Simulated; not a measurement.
**HfS2: the effect of functional**

HfS2:

```
Hf S
1.0
     3.66377    0.00000    0.00000
    -1.83188    3.17292    0.00000
     0.00000    0.00000    6.09567
Hf S
1 2
Direct
  0.00000 0.00000 0.00000
  0.33333 0.66667 0.23605
  0.66667 0.33333 0.76395
```

The cell is a database's computed one.

The cell isn't the ideal one: volume scaled by 1.02.

Alike in all runs:

```yaml
Program: an electronic-structure code
Task: single point
Potentials_or_basis: all-electron LAPW, scalar-relativistic
Cutoff: 230 eV (chosen from the basis error)
Basis_error_allowed: 0.002 eV/atom
k_mesh: 8 × 8 × 5
Occupations: fermi-dirac, width 0.05 eV
Spin: no spin polarisation
```

| functional | gap on the mesh (eV) | pressure (GPa) | largest force (eV/Å) |
| --- | --- | --- | --- |
| LDA | 1.06 | -5.5 | 0.43 |
| PBEsol | ? | ? | ? |
| r2SCAN | 1.54 | -1.2 | 0.17 |

Task: What does the run with functional PBEsol give?

Result: gap on the mesh 1.14 eV; pressure -3.2 GPa; largest force 0.24 eV/Å.

Caveats: spin-orbit coupling is left out, which moves the levels of the heavy elements; an odd mesh through Γ misses points on the zone boundary, where band edges often lie; this functional lacks dispersion, which binds the layers, so the pressure and a relaxed spacing across them are unreliable (some runs).

Wall-clock times with 3 atoms in the input: LDA single point, 3.7 s; PBEsol single point, 3.8 s; r2SCAN single point, 4.7 s. They ran on 2 threads of AMD EPYC 9R45 (Zen 5). Launch command: `dft run input.yaml --threads 2 --pin off --max-ram 6144MiB --backend cpu --events-out ev --progress --plain --runs-dir out`. This isn't a like-for-like benchmark. The hosts were shared, and the program was a development build.
